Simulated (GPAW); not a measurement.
# AlP (F-43m) in GPAW: reference runs

How does AlP come out in PBEsol? The cell is run as given.

Everything below comes from runs of GPAW 26.7.0. Logs are shortened: lines on timing, memory, paths and dates and some standing lists are left out, and cuts for length are marked. The log counts tension as positive stress, the text compression.

**Experimental background.**

From a printed reference work, data compilation, for a bulk crystal of AlP at 4.2 K: band gap 2.505 eV (indirect).

The runs below are set against these values where they give the same quantity.

**1. The structure**

Symmetry: F-43m, No. 216, cubic system. Conventional cell: a = 5.451 Å, b = 5.451 Å, c = 5.451 Å, α = 90.00°, β = 90.00°, γ = 90.00°. P (site symmetry -43m) has 4 Al at 2.36 Å as nearest neighbours. Al (site symmetry -43m) has 4 P at 2.36 Å as nearest neighbours.

**2. Single point, PBEsol**

run.py

```python
from ase import Atoms
from ase.dft.bandgap import bandgap
from ase.io import write
from ase.units import GPa
from gpaw import GPAW, PW, setup_paths

setup_paths.insert(0, '.')

atoms = Atoms(['P', 'Al'],
              cell=[[0.0, 2.7255, 2.7255],
                    [2.7255, 0.0, 2.7255],
                    [2.7255, 2.7255, 0.0]],
              scaled_positions=[[0.75, 0.75, 0.75],
                                [0.0, 0.0, 0.0]],
              pbc=True)

calc = GPAW(mode=PW(600),
            xc='PBEsol',
            kpts={'size': (8, 8, 8), 'gamma': True},
            occupations={'name': 'fermi-dirac', 'width': 0.05},
            nbands=11,
            convergence={'density': 1e-05, 'energy': 1e-05},
            maxiter=150,
            txt='gpaw.txt')
atoms.calc = calc
energy = atoms.get_potential_energy()
forces = atoms.get_forces()
stress = atoms.get_stress()
calc.write('gs.gpw')
write('result.traj', atoms)
print(f'Energy: {energy:.6f} eV')
print('Forces (eV/A):')
print(forces.round(4))
print('Stress (GPa):', (stress / GPa).round(3))
print('Fermi level:', round(calc.get_fermi_level(), 4), 'eV')
print(f'Gap: {bandgap(calc)[0]:.4f} eV, direct: {bandgap(calc, direct=True)[0]:.4f} eV')
```

Potentials or basis: PAW data sets generated in the run's folder for this functional, pw.

Launch:

```bash
$ gpaw-setup -f PBEsol Al P
$ OMP_NUM_THREADS=1 python run.py
```

gpaw.txt:

```text
__  _  _
 | _ |_)|_||  |
 |__||  | ||/\| - 26.7.0

Input parameters:
  mode=PW(ecut=600.0),
  convergence={'density': 1e-05, 'energy': 1e-05},
  kpts=MonkhorstPack(size=(8, 8, 8), gamma=True),
  maxiter=150,
  nbands=11,
  occupations=Occupations(name='fermi-dirac', width=0.05),
  xc=XC(name='PBEsol')

Diagonalizing LCAO Hamiltonian
Converting LCAO to pw mode

                    P

       Al

Atoms  # Å, Bohr magnetons
|   | symbol |        x |        y |        z |    initial magnetic moments |
|---|--------|----------|----------|----------|-----------------------------|
| 0 |      P | 4.088250 | 4.088250 | 4.088250 | ( 0.0000,  0.0000,  0.0000) |
| 1 |     Al | 0.000000 | 0.000000 | 0.000000 | ( 0.0000,  0.0000,  0.0000) |

Unit cell  # Å
| periodic |        x |        y |        z |  lengths |    angles |
|----------|----------|----------|----------|----------|-----------|
|      yes | 0.000000 | 2.725500 | 2.725500 | 3.854439 | 60.000000 |
|      yes | 2.725500 | 0.000000 | 2.725500 | 3.854439 | 60.000000 |
|      yes | 2.725500 | 2.725500 | 0.000000 | 3.854439 | 60.000000 |

Number of symmetries: 24
Symmetry operations  # r_c * U_cc + t_c -> r_c
|    | kind |            matrix            |
|----|------|------------------------------|
|  0 |  E   |  1, 0, 0,  0, 1, 0,  0, 0, 1 |
|  1 |  σ   |  1, 0, 0,  0, 0, 1,  0, 1, 0 |
|  2 |  σ   |  1, 0,-1,  0, 1,-1,  0, 0,-1 |
|  3 |  C3  |  1, 0,-1,  0, 0,-1,  0, 1,-1 |
|  4 |  C3  |  1,-1, 0,  0,-1, 1,  0,-1, 0 |
|  5 |  σ   |  1,-1, 0,  0,-1, 0,  0,-1, 1 |
|  6 |  σ   |  0, 1, 0,  1, 0, 0,  0, 0, 1 |
|  7 |  C3  |  0, 1, 0,  0, 0, 1,  1, 0, 0 |
|  8 |  C2  |  0, 1,-1,  1, 0,-1,  0, 0,-1 |
|  9 |  S4  |  0, 1,-1,  0, 0,-1,  1, 0,-1 |
| 10 |  C3  |  0, 0, 1,  1, 0, 0,  0, 1, 0 |
| 11 |  σ   |  0, 0, 1,  0, 1, 0,  1, 0, 0 |
| 12 |  S4  |  0, 0,-1,  1, 0,-1,  0, 1,-1 |
| 13 |  C3  |  0, 0,-1,  0, 1,-1,  1, 0,-1 |
| 14 |  S4  |  0,-1, 1,  1,-1, 0,  0,-1, 0 |
| 15 |  C2  |  0,-1, 1,  0,-1, 0,  1,-1, 0 |
| 16 |  C3  |  0,-1, 0,  1,-1, 0,  0,-1, 1 |
| 17 |  S4  |  0,-1, 0,  0,-1, 1,  1,-1, 0 |
| 18 |  S4  | -1, 1, 0, -1, 0, 1, -1, 0, 0 |
| 19 |  C3  | -1, 1, 0, -1, 0, 0, -1, 0, 1 |
| 20 |  C3  | -1, 0, 1, -1, 1, 0, -1, 0, 0 |
| 21 |  S4  | -1, 0, 1, -1, 0, 0, -1, 1, 0 |
| 22 |  σ   | -1, 0, 0, -1, 1, 0, -1, 0, 1 |
| 23 |  C2  | -1, 0, 0, -1, 0, 1, -1, 1, 0 |

BZ-sampling:
  Number of BZ points: 512
  Number of IBZ points: 29

  Monkhorst-Pack size: [8, 8, 8]
  Monkhorst-Pack shift: [0.0625, 0.0625, 0.0625]

K-points  # in reciprocal-cell coordinates
|     |                                coordinates |     weight |
|-----|--------------------------------------------|------------|
|   0 | (  0.00000000,   0.00000000,   0.00000000) | 0.00195312 |
|   1 | (  0.12500000,   0.12500000,   0.00000000) | 0.01171875 |
|   2 | (  0.12500000,   0.12500000,   0.12500000) | 0.01562500 |
|   3 | (  0.25000000,   0.12500000,   0.12500000) | 0.02343750 |
|   4 | (  0.25000000,   0.25000000,   0.00000000) | 0.01171875 |
|   5 | (  0.25000000,   0.25000000,   0.12500000) | 0.04687500 |
|   6 | (  0.25000000,   0.25000000,   0.25000000) | 0.01562500 |
|   7 | (  0.37500000,   0.25000000,  -0.37500000) | 0.04687500 |
|   8 | (  0.37500000,   0.25000000,   0.12500000) | 0.04687500 |
|   9 | (  0.37500000,   0.25000000,   0.25000000) | 0.04687500 |
| ... |                                            |            |
|  28 | (  0.50000000,   0.50000000,   0.50000000) | 0.00781250 |

Plane wave coefficients: 1365
Cutoff: 600.0 eV

Spin-components: 1 (collinear spins)
Bands:           11
Projectors:      10
Spin-degeneracy: 2
Datatype:        complex128

Parallelization:
  kpt:    1
  domain: 1
  band:   1

Density:
  Valence electrons: 8.0
  Components: 1
  Grid points: [24 24 24]
  Charge: 0.0  # |e|

Potential:
  Grid points: [24 24 24]

species:
  P:
    name:    Phosphorus
    Z:       15.0
    valence: 5
    core:    10
    charge:  0.0  # [|e|]
    compensation charges:
      type: gauss
      rc: 0.30  # [Å]
      lmax: 2
    cutoffs:
      filter: 1.69  # [Å]
      core: 1.81  # [Å]
    projectors
    | kind |    occ | energy [eV] | rcut [Å] |
    |------|--------|-------------|----------|
    |   3s |  2.000 |     -13.916 |    0.953 |
    |   3p |  3.000 |      -5.479 |    0.953 |
    |    s |        |      13.296 |    0.953 |
    |    p |        |      21.732 |    0.953 |
    |    d |        |       0.000 |    0.953 |

    Using partial waves for P as LCAO basis

  Al:
    name:    Aluminium
    Z:       13.0
    valence: 3
    core:    10
    charge:  0.0  # [|e|]
    compensation charges:
      type: gauss
      rc: 0.34  # [Å]
      lmax: 2
    cutoffs:
      filter: 1.91  # [Å]
      core: 2.36  # [Å]
    projectors
    | kind |    occ | energy [eV] | rcut [Å] |
    |------|--------|-------------|----------|
    |   3s |  2.000 |      -7.715 |    1.085 |
    |   3p |  1.000 |      -2.689 |    1.085 |
    |    s |        |      19.497 |    1.085 |
    |    p |        |      24.522 |    1.085 |
    |    d |        |       0.000 |    1.085 |

    Using partial waves for Al as LCAO basis

Reference energy: -15877.019470  # eV

eigensolver:
[... 26 lines left out ...]
convergence criteria:
- Maximum integral of absolute [dens]ity change: 1e-05 electrons / valence electron
- Maximum [total energy] change in last 3 cyles: 1e-05 eV / valence electron
- Maximum integral of absolute [eigenst]ate change: 4e-08 eV^2 / valence electron
maximum number of iterations: 150

SCF iterations
|iter     | |      energy | eigst |  dens |
|---------|-|-------------|-------|-------|
|iter:   1| |  -11.230232 | -0.22 |       |
|iter:   2| |  -11.182741 | -2.35 | -0.79 |
|iter:   3| |  -10.962679 | -1.79 | -0.82 |
|iter:   4| |  -10.961678 | -3.33 | -1.51 |
|iter:   5| |  -10.961715 | -4.47 | -2.09 |
|iter:   6| |  -10.961731c| -5.98 | -2.78 |
|iter:   7| |  -10.961732c| -7.64c| -3.73 |
|iter:   8| |  -10.961732c| -7.51c| -4.20 |
|iter:   9| |  -10.961732c| -8.81c| -5.28c|

Converged in 9 steps
Energy contributions relative to reference atoms: (reference = -15877.019470)

Energy contributions:
  Kinetic:          15.157246
  Coulomb:         -13.373092
  Zero:             -0.020577
  External:          0.000000
  Xc:              -12.725308
  Entropy:          -0.000000
  Spinorbit:         0.000000
  ----------------------------
  Free energy:     -10.961732
  Extrapolated:    -10.961732

dipole moment: (-6.398199, -6.398199, -6.398199)  # |e|*Ang

Fermi level: 4.969
Eigenvalues  # (at kpt = [0.000, 0.000, 0.000])
| band index |      eig [eV] | occ [0-2] |
|------------|---------------|-----------|
|          0 |        -7.313 |     2.000 |
|          1 |         4.245 |     2.000 |
|          2 |         4.245 |     2.000 |
|          3 |         4.245 |     2.000 |
|          4 |         7.481 |     0.000 |
|          5 |         8.752 |     0.000 |
|          6 |         8.752 |     0.000 |
|          7 |         8.752 |     0.000 |
|          8 |        13.017 |     0.000 |
|          9 |        13.017 |     0.000 |
|         10 |        14.399 |     0.000 |

Gap: 1.428 eV
Transition (v -> c):
  (s=0, k=0, n=3, [0.00, 0.00, 0.00]) -> (s=0, k=24, n=4, [0.50, 0.50, 0.00])
Direct/indirect transitions are different
Direct gap: 3.236 eV
Transition at: (s=0, k=0, n=3, [0.00, 0.00, 0.00])

Forces  # eV/Ang
|        x |       y |        z |
|----------|---------|----------|
| -0.00000 | 0.00000 | -0.00000 |  # P    0
| -0.00000 | 0.00000 |  0.00000 |  # Al   1

Stress tensor  # eV/Ang^3
|         x |         y |         z |
|-----------|-----------|-----------|
| -0.007170 | -0.000000 | -0.000000 |
| -0.000000 | -0.007170 |  0.000000 |
| -0.000000 |  0.000000 | -0.007170 |

# Writing to gs.gpw (mode='')
```

It took 9.2 s on 1 thread of Arm Neoverse V2, shared host; peak memory 0.15 GiB.

What came out:

```yaml
Free_energy: -10.9617 eV
Pressure: 1.1 GPa
Band_gap_on_the_k_mesh: 1.43 eV, indirect (least direct gap 3.24 eV)
```

Levels at points of the mesh, in eV from the valence-band top:
```csv
k point,band 1,band 2,band 3,band 4,band 5,band 6,band 7
"(0.00, 0.00, 0.00)",-11.56,0.00,0.00,0.00,3.24,4.51,4.51
"(0.50, 0.50, 0.00)",-9.17,-5.36,-2.14,-2.14,1.43,2.36,11.03
"(0.50, 0.50, 0.50)",-9.85,-5.61,-0.77,-0.77,2.75,4.74,4.74
```

**3. Against experiment**

Step 2. A measured gap of AlP is 2.505 eV (indirect; 4.2 K; a printed reference work, data compilation); the calculated 1.43 eV misses it by -1.08 eV. The value is that of PBEsol on a finite k mesh, which can miss the band edges, without temperature or zero-point motion. Semilocal functionals fall short of measured gaps as a rule.
